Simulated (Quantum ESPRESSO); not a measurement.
# ZrSe2 (P-3m1) in Quantum ESPRESSO: convergence with smearing width

Aim: find how far smearing width must go before the results for ZrSe2 settle, at LDA. This setting moves, with any that are tied to it; all else stays.

Program: Quantum ESPRESSO 7.5. These are calculated values, not measurements. Logs are shortened: lines on timing, memory, paths and dates and some standing lists are left out, and cuts for length are marked.

## 1. The crystal as given

Symmetry: P-3m1, No. 164, trigonal system. The conventional cell has a = 3.798 Å, b = 3.798 Å, c = 6.192 Å, α = 90.00°, β = 90.00°, γ = 120.00°. Zr (site symmetry -3m) is surrounded by 6 Se at 2.68 Å. Se (site symmetry 3m) has 3 Zr at 2.68 Å as nearest neighbours.

## 2. With smearing width 0.5 eV

Contents of pw.in:

```
&CONTROL
  calculation = 'scf'
  prefix = 'pwscf'
  outdir = './tmp'
  pseudo_dir = './pseudo'
  tprnfor = .true.
  tstress = .true.
  disk_io = 'nowf'
/
&SYSTEM
  ibrav = 0
  nat = 3
  ntyp = 2
  ecutwfc = 45
  ecutrho = 360
  nbnd = 19
  occupations = 'smearing'
  smearing = 'fd'
  degauss = 0.03674932
/
&ELECTRONS
  conv_thr = 6d-10
  electron_maxstep = 120
  mixing_beta = 0.5
/
ATOMIC_SPECIES
Zr    91.2240 zr_lda_v1.uspp.F.UPF
Se    78.9710 se_lda_v1.uspp.F.UPF
CELL_PARAMETERS angstrom
   3.7980000000    0.0000000000    0.0000000000
  -1.8990000000    3.2891644836    0.0000000000
   0.0000000000    0.0000000000    6.1920000000
ATOMIC_POSITIONS crystal
Zr     0.0000000000    0.0000000000    0.0000000000
Se     0.6666666667    0.3333333333    0.7500000000
Se     0.3333333333    0.6666666667    0.2500000000
K_POINTS automatic
8 8 5 0 0 0
```

Potentials or basis: GBRV 1.5 LDA.

Started as:

```
$ OMP_NUM_THREADS=1 pw.x -in pw.in > pw.out
```

pw.out:

```text
This program is part of the open-source Quantum ESPRESSO suite
     for quantum simulation of materials; please cite
[... 6 lines left out ...]
     using ibrav=0 with symmetry is DISCOURAGED, use correct ibrav instead

     G-vector sticks info
     --------------------
     sticks:   dense  smooth     PW     G-vecs:    dense   smooth      PW
     Sum        1285     649    199                60239    21409    3417

     Using Slab Decomposition

     bravais-lattice index     =            0
     lattice parameter (alat)  =       7.1772  a.u.
     unit-cell volume          =     521.9971 (a.u.)^3
     number of atoms/cell      =            3
     number of atomic types    =            2
     number of electrons       =        24.00
     number of Kohn-Sham states=           19
     kinetic-energy cutoff     =      45.0000  Ry
     charge density cutoff     =     360.0000  Ry
     scf convergence threshold =      6.0E-10
     mixing beta               =       0.5000
     number of iterations used =            8  plain     mixing
     Exchange-correlation= SLA  PZ   NOGX NOGC
                           (   1   1   0   0   0   0   0)

     celldm(1)=   7.177180  celldm(2)=   0.000000  celldm(3)=   0.000000
     celldm(4)=   0.000000  celldm(5)=   0.000000  celldm(6)=   0.000000

     crystal axes: (cart. coord. in units of alat)
               a(1) = (   1.000000   0.000000   0.000000 )
               a(2) = (  -0.500000   0.866025   0.000000 )
               a(3) = (   0.000000   0.000000   1.630332 )

     reciprocal axes: (cart. coord. in units 2 pi/alat)
               b(1) = (  1.000000  0.577350 -0.000000 )
               b(2) = (  0.000000  1.154701  0.000000 )
               b(3) = (  0.000000 -0.000000  0.613372 )

     PseudoPot. # 1 for Zr read from file:
     zr_lda_v1.uspp.F.UPF
     Pseudo is Ultrasoft + core correction, Zval = 12.0
     Generated by new atomic code, or converted to UPF format
     Using radial grid of  887 points,  6 beta functions with:
                l(1) =   0
                l(2) =   0
[... 40 lines left out ...]
        k(    5) = (   0.0000000   0.1443376   0.1226744), wk =   0.0375000
        k(    6) = (   0.0000000   0.1443376   0.2453488), wk =   0.0375000
[... 32 lines left out ...]
        k(   39) = (  -0.1250000   0.5051815  -0.1226744), wk =   0.0750000
        k(   40) = (  -0.1250000   0.5051815  -0.2453488), wk =   0.0750000

     Dense  grid:    60239 G-vectors     FFT dimensions: (  45,  45,  72)

     Smooth grid:    21409 G-vectors     FFT dimensions: (  32,  32,  50)

     Initial potential from superposition of free atoms

     starting charge      23.9981, renormalised to      24.0000

     negative rho (up, down):  6.135E-02 0.000E+00
     Starting wfcs are   21 randomized atomic wfcs

     Self-consistent Calculation

     iteration #  1     ecut=    45.00 Ry     beta= 0.50
     Davidson diagonalization with overlap
     ethr =  1.00E-02,  avg # of iterations =  3.9

     Threshold (ethr) on eigenvalues was too large:
     Diagonalizing with lowered threshold

     Davidson diagonalization with overlap
     ethr =  3.51E-04,  avg # of iterations =  1.9

     negative rho (up, down):  6.204E-02 0.000E+00
[... 67 lines left out ...]
     iteration #  9     ecut=    45.00 Ry     beta= 0.50
     Davidson diagonalization with overlap
     ethr =  8.43E-12,  avg # of iterations =  3.8

     negative rho (up, down):  6.276E-02 0.000E+00

     End of self-consistent calculation

          k = 0.0000 0.0000 0.0000 (  2671 PWs)   bands (ev):

   -42.0513 -20.1614 -20.0751 -20.0751  -6.3410  -5.0930   2.2440   4.2867
     4.2867   6.8848   6.8848   6.9162   8.1308   8.1308   8.6233  11.3703
    11.3703  11.4369  11.9274
[... 231 lines left out ...]
   -42.0387 -20.2525 -20.1329 -20.1141  -5.3729  -5.0815   2.5405   3.3433
     4.3524   4.5766   5.1896   5.5783   7.9775   9.4283   9.8002  11.2665
    12.4878  12.7003  13.7525

     the Fermi energy is     7.1075 ev

!    total energy              =    -185.99227980 Ry
     estimated scf accuracy    <          1.4E-10 Ry
     smearing contrib. (-TS)   =      -0.07571825 Ry
     internal energy E=F+TS    =    -185.91656155 Ry

     The total energy is F=E-TS. E is the sum of the following terms:
     one-electron contribution =     -49.57634156 Ry
     hartree contribution      =      32.98392202 Ry
     xc contribution           =     -76.28419562 Ry
     ewald contribution        =     -93.03994640 Ry

     convergence has been achieved in   9 iterations

     negative rho (up, down):  6.276E-02 0.000E+00

     Forces acting on atoms (cartesian axes, Ry/au):

     atom    1 type  1   force =     0.00000000    0.00000000    0.00000000
     atom    2 type  2   force =    -0.00000000   -0.00000000   -0.00421092
     atom    3 type  2   force =     0.00000000   -0.00000000    0.00421092

     Total force =     0.005955     Total SCF correction =     0.000023

     Computing stress (Cartesian axis) and pressure

     negative rho (up, down):  6.276E-02 0.000E+00
          total   stress  (Ry/bohr**3)                   (kbar)     P=      -25.09
  -0.00022056  -0.00000000   0.00000000          -32.45       -0.00        0.00
  -0.00000000  -0.00022056   0.00000000           -0.00      -32.45        0.00
   0.00000000   0.00000000  -0.00007057            0.00        0.00      -10.38

=------------------------------------------------------------------------------=
   JOB DONE.
=------------------------------------------------------------------------------=
```

It took 44 s on 1 thread of Arm Neoverse V1, shared host; peak memory 0.27 GiB.

Results:

* Free energy: -2530.5539 eV
* Pressure: -2.5 GPa
* Largest force: 0.108 eV/Å
* Band gap on the k mesh: 0.51 eV, indirect (least direct gap 1.21 eV)

## 3. With smearing width 0.3 eV

Changes to pw.in since step 2:

```diff
@@ -18,3 +18,3 @@
   smearing = 'fd'
-  degauss = 0.03674932
+  degauss = 0.02204959
 /
```

Potentials or basis: GBRV 1.5 LDA.

Started as:

```
$ OMP_NUM_THREADS=1 pw.x -in pw.in > pw.out
```

Wall time 43 s (1 thread of Arm Neoverse V1, shared host); peak memory 0.27 GiB.

Results:

```
Free energy : -2530.2705 eV
Pressure    : -3.1 GPa
```

## 4. With smearing width 0.2 eV

Changes to pw.in since step 3:

```diff
@@ -18,3 +18,3 @@
   smearing = 'fd'
-  degauss = 0.02204959
+  degauss = 0.01469973
 /
```

Started as:

```
$ OMP_NUM_THREADS=1 pw.x -in pw.in > pw.out
```

It took 42 s on 1 thread of Arm Neoverse V1, shared host; peak memory 0.27 GiB.

What came out:

```
Free energy   : -2530.2125 eV
Pressure      : -3.2 GPa
Largest force : 0.033 eV/Å
```

## 5. With smearing width 0.136 eV

Changes to pw.in since step 4:

```diff
@@ -18,3 +18,3 @@
   smearing = 'fd'
-  degauss = 0.01469973
+  degauss = 0.00999582
 /
```

Started as:

```
$ OMP_NUM_THREADS=1 pw.x -in pw.in > pw.out
```

Run time: 42 s. Hardware: 1 thread of Arm Neoverse V1, shared host; peak memory 0.27 GiB.

What came out:

| Property | Result |
| --- | --- |
| Free energy | -2530.1960 eV |
| Pressure | -3.2 GPa |
| Largest force | 0.051 eV/Å |

## 6. With smearing width 0.1 eV

Changes to pw.in since step 5:

```diff
@@ -18,3 +18,3 @@
   smearing = 'fd'
-  degauss = 0.00999582
+  degauss = 0.00734986
 /
```

Potentials or basis: GBRV 1.5 LDA.

Started as:

```
$ OMP_NUM_THREADS=1 pw.x -in pw.in > pw.out
```

Run time: 42 s. Hardware: 1 thread of Arm Neoverse V1, shared host; peak memory 0.27 GiB.

Results (log left out):

- Free energy: -2530.1915 eV
- Pressure: -3.2 GPa
- Largest force: 0.060 eV/Å

## 7. With smearing width 0.05 eV

Changes to pw.in since step 6:

```diff
@@ -18,3 +18,3 @@
   smearing = 'fd'
-  degauss = 0.00734986
+  degauss = 0.00367493
 /
```

Started as:

```
$ OMP_NUM_THREADS=1 pw.x -in pw.in > pw.out
```

Wall time 42 s (1 thread of Arm Neoverse V1, shared host); peak memory 0.27 GiB.

It converged, with:

| Quantity | Value |
| --- | --- |
| Free energy | -2530.1890 eV |
| Pressure | -3.2 GPa |
| Largest force | 0.070 eV/Å |
| Band gap on the k mesh | 0.33 eV, indirect (least direct gap 0.98 eV) |

## 8. With smearing width 0.025 eV

Changes to pw.in since step 7:

```diff
@@ -18,3 +18,3 @@
   smearing = 'fd'
-  degauss = 0.00367493
+  degauss = 0.00183747
 /
```

Started as:

```
$ OMP_NUM_THREADS=1 pw.x -in pw.in > pw.out
```

Wall time 42 s (1 thread of Arm Neoverse V1, shared host); peak memory 0.27 GiB.

It converged, with:

```yaml
Free_energy: -2530.1889 eV
Pressure: -3.1 GPa
Largest_force: 0.071 eV/Å
Band_gap_on_the_k_mesh: 0.33 eV, indirect (least direct gap 0.98 eV)
```

## 9. With smearing width 0.01 eV

Changes to pw.in since step 8:

```diff
@@ -18,3 +18,3 @@
   smearing = 'fd'
-  degauss = 0.00183747
+  degauss = 0.00073499
 /
```

Potentials or basis: GBRV 1.5 LDA.

Started as:

```
$ OMP_NUM_THREADS=1 pw.x -in pw.in > pw.out
```

Wall time 42 s (1 thread of Arm Neoverse V1, shared host); peak memory 0.27 GiB.

It converged, with:

| Quantity | Value |
| --- | --- |
| Free energy | -2530.1889 eV |
| Pressure | -3.1 GPa |
| Largest force | 0.071 eV/Å |
| Band gap on the k mesh | 0.33 eV, indirect (least direct gap 0.98 eV) |

## 10. Summary

```tsv
smearing width	energy less the tightest run, at zero smearing (meV/atom)	pressure (GPa)	largest force (eV/Å)	SCF cycles	CPU time (s)	peak memory (GiB)
0.5 eV	50.04	-2.51	0.108	9	44	0.27
0.3 eV	13.91	-3.11	0.002	9	43	0.27
0.2 eV	4.29	-3.19	0.033	9	42	0.27
0.136 eV	1.40	-3.19	0.051	9	42	0.27
0.1 eV	0.62	-3.17	0.060	9	42	0.27
0.05 eV	0.07	-3.15	0.070	9	42	0.27
0.025 eV	0.00	-3.15	0.071	9	42	0.27
0.01 eV	0.00	-3.15	0.071	9	42	0.27
```

Against the tightest run, the energy stays within 1 meV/atom from 0.1 eV on; the pressure stays within 0.1 GPa from 0.3 eV on; the largest force stays within 0.005 eV/Å from 0.05 eV on. The tightest run that finished is the yardstick and may itself not be fully converged.

Caveats: an odd mesh through Γ misses points on the zone boundary, where band edges often lie.
